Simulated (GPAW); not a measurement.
# Equation of state of Ta3W under PBEsol

The structure is cubic, space group Fm-3m (No. 225). Conventional cell: a = 6.534 Å, b = 6.534 Å, c = 6.534 Å, α = 90.00°, β = 90.00°, γ = 90.00°. W (site symmetry m-3m) is surrounded by 8 Ta at 2.83 Å. Around Ta (site symmetry m-3m) lie 8 Ta at 2.83 Å. Ta (site symmetry -43m) is surrounded by 4 W at 2.83 Å and 4 Ta at 2.83 Å.

The cell comes from a database or a generator and needn't be the stable form of this composition.

The cell was scaled at fixed shape and fractions and run with GPAW, PAW data sets generated for this functional, cutoff 600 eV; PBEsol, k mesh 7 × 7 × 7 on the cell of 4 atoms, fermi-dirac occupations of 0.05 eV, no spin polarisation, no spin-orbit coupling. Energies are those that the program minimises, any entropy of the smearing included. For a metal such a mesh isn't converged to the digits shown.

```csv
V (Å³/atom),energy over the lowest row (meV/atom)
16.3913,21.37
16.7401,4.95
17.0888,0.00
17.4376,?
17.7863,20.59
18.1351,44.33
18.4838,75.93
```

**Question.** Fit the third-order Birch-Murnaghan form, give V0, B0 and B′, and predict the energy left open.

**Answer.** With y = (V0/V)^(2/3), E = E0 + (9 V0 B0/16) [(y - 1)³ B′ + (y - 1)² (6 - 4y)]. Least squares through the rows shown give V0 = 17.0733 Å³/atom, E0 = 0.00 meV, B0 = 236.1 GPa (1 eV/Å³ = 160.218 GPa) and B′ = 3.62, with a largest miss of 0.01 meV. At V = 17.4376 the form with these constants gives 5.54 meV; the run gave 5.52 meV an atom.

The PBEsol equation of state behind this (4 atoms in its input) took 5.6 min on one thread of Arm Neoverse V2. The host was shared with other jobs.
